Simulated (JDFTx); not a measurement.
Set up this calculation in JDFTx 1.7.0 (patched build), as the native input.

```
Task                                    : single point
Functional                              : PBEsol
Potentials or basis                     : PseudoDojo-SR-PBEsol-0.4.1-standard with smoothed tails
Cutoff                                  : 1388 eV
Density cutoff                          : 11102 eV
k mesh                                  : 9 × 9 × 5
Occupations                             : fermi-dirac, width 0.05 eV
Spin                                    : no spin polarisation
Local potential set to -Z/r beyond      : 6 bohr
Bands                                   : 34
Density cutoff over wavefunction cutoff : 8
Max SCF steps                           : 100
SCF threshold on the energy             : 1e-09 Ha
Solver of the electrons                 : scf
Further solve for the empty bands       : yes
```

The system is ZnCdO2.

```
Cd Zn O
1.0
     3.44643    0.00000    0.00000
    -1.72322    2.98470    0.00000
     0.00000    0.00000    5.70527
Cd Zn O
1 1 2
Direct
  0.66667 0.33333 0.49044
  0.00000 0.00000 0.99694
  0.00000 0.00000 0.65063
  0.66667 0.33333 0.09799
```

The cell comes from a database or a generator and needn't be the stable form of this composition.

The input as run:

ZnCdO2.in

```
lattice \
    6.5128114998    -3.2564057499     0.0000000000 \
    0.0000000000     5.6402602089     0.0000000000 \
    0.0000000000     0.0000000000    10.7813902081
coords-type Lattice
ion Cd     0.6666666667     0.3333333333     0.4904410000 1
ion Zn     0.0000000000     0.0000000000     0.9969370000 1
ion O      0.0000000000     0.0000000000     0.6506320000 1
ion O      0.6666666667     0.3333333333     0.0979910000 1

ion-species pseudo/Cd.upf
ion-species pseudo/Zn.upf
ion-species pseudo/O.upf
elec-cutoff 51 408
elec-ex-corr gga-PBEsol
kpoint-folding 9 9 5
elec-smearing Fermi 0.0018374661
elec-n-bands 34
electronic-SCF nIterations 100 energyDiffThreshold 1e-09
electronic-minimize nIterations 30 energyDiffThreshold 1e-7
converge-empty-states yes
forces-output-coords Cartesian

dump-name run.$VAR
dump End Ecomponents EigStats BandEigs Kpoints Forces Stress
```

Potentials or basis: PseudoDojo-SR-PBEsol-0.4.1-standard with smoothed tails.

The run is started by

```bash
$ jdftx -c 1 -i ZnCdO2.in -o ZnCdO2.out
```

It gave:

* Pressure: -6.6 GPa
* Largest force: 0.131 eV/Å
* Band gap on the k mesh: none (metal or under the smearing width)
* Loewdin charges: Cd +1.36; Zn +1.38; O -1.19, -1.16 e

Caveat: the atomic charges don't sum to the cell's charge.

It took 3.4 min on 1 thread of AMD EPYC 9R45 96-Core Processor (Zen 5), with other jobs on the host, peak memory 0.58 GiB.
